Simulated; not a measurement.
La3AlN:

```
La Al N
1.0
     5.09752    0.00000    0.00000
     0.00000    5.09752    0.00000
     0.00000    0.00000    5.09752
La Al N
3 1 1
Cartesian
  2.5488 0.0000 2.5488
  0.0000 2.5488 2.5488
  2.5488 2.5488 0.0000
  0.0000 0.0000 0.0000
  2.5488 2.5488 2.5488
```

The cell comes from a database or a generator and needn't be the stable form of this composition.

Base run:

- Program: an electronic-structure code
- Functional: PBEsol
- Potentials or basis: built-in PAW
- Cutoff: 420 eV (not typed: the program's choice for these potentials)
- k mesh: 5 × 5 × 5
- Occupations: fermi-dirac, width 0.05 eV
- Spin: no spin polarisation
- Hubbard terms: La f U = 5 eV

Its results: band gap on the k mesh none (metal or under the smearing width); pressure -0.8 GPa.

Q: The run is repeated on the same cell with these changes: hubbard terms from La f U = 5 eV to La f U = 3 eV. What comes out?

A: Band gap on the k mesh none (metal or under the smearing width); pressure -1.5 GPa.

Caveats: the magnetic or orbital state may not be the lowest; U without spin polarisation on a metal has little footing; the PAW data sets come from PBE, with cores solved anew for the run's functional, which leaves a small shift of forces and pressure; the density of states is complete only up to the lowest level of the last band computed.

Of two timed runs behind this (inputs of 5 atoms), the shorter took 3.5 s of wall time and the longer 3.6 s, on 2 threads of Intel Xeon 6975P-C (Granite Rapids). Launch command: `dft run input.yaml --threads 2 --pin off --max-ram 5632MiB --backend cpu --events-out ev --progress --plain --runs-dir out`. The hosts were shared, and the program was a development build.
